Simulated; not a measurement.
Method: DFT PBE, scalar-relativistic, plane waves, PAW. Settings: cutoff 420 eV, Γ-centred meshes spaced at most about 0.3 Å⁻¹, and about 0.25 Å⁻¹ or finer for metals (2π included), Gaussian smearing. No spin polarisation.

These are static total energies at zero pressure.

Question: Which of these relaxed structures of SbRh is the lowest in energy?
A.

```
Sb Rh
1.0
     3.30920    0.00000    0.00000
     0.00000    3.30920    0.00000
     0.00000    0.00000    3.30920
Sb Rh
1 1
Direct
  0.50000 0.50000 0.50000
  0.00000 0.00000 0.00000
```

B.

```
Sb Rh
1.0
     6.03745    0.00000    0.00000
     0.00000    3.92112    0.00000
     0.00000    0.00000    6.42425
Sb Rh
4 4
Direct
  0.80320 0.75000 0.59177
  0.19680 0.25000 0.40823
  0.69680 0.25000 0.09177
  0.30320 0.75000 0.90823
  0.99396 0.75000 0.19457
  0.00604 0.25000 0.80543
  0.50604 0.25000 0.69457
  0.49396 0.75000 0.30543
```

C.

```
Sb Rh
1.0
     3.70951    0.00000    0.00000
     0.00000    3.70951    0.00000
     0.00000    0.00000    5.43649
Sb Rh
2 2
Direct
  0.50000 0.00000 0.68672
  0.00000 0.50000 0.31328
  0.00000 0.50000 0.82708
  0.50000 0.00000 0.17292
```

Answer: B. The next of these, C, lies 116 meV/atom higher. Forms: B MnP type, Pnma; C P4/nmm; A caesium chloride type, Pm-3m. Counting Sb atoms around Rh (those within 1.25 times the shortest such distance or 1.15 times the sum of covalent radii): B has Rh 6; C has Rh 6; A has Rh 8. Origin: A, invented; B, reached from a cell as deposited in COD, among other starts; C, invented, then shaken at random and relaxed again.

Spin–orbit coupling, which can matter for Sb, is left out. Cells relaxed within their symmetry can be saddle points. Some candidate types were left out of the draw beforehand, so a known form may be missing.
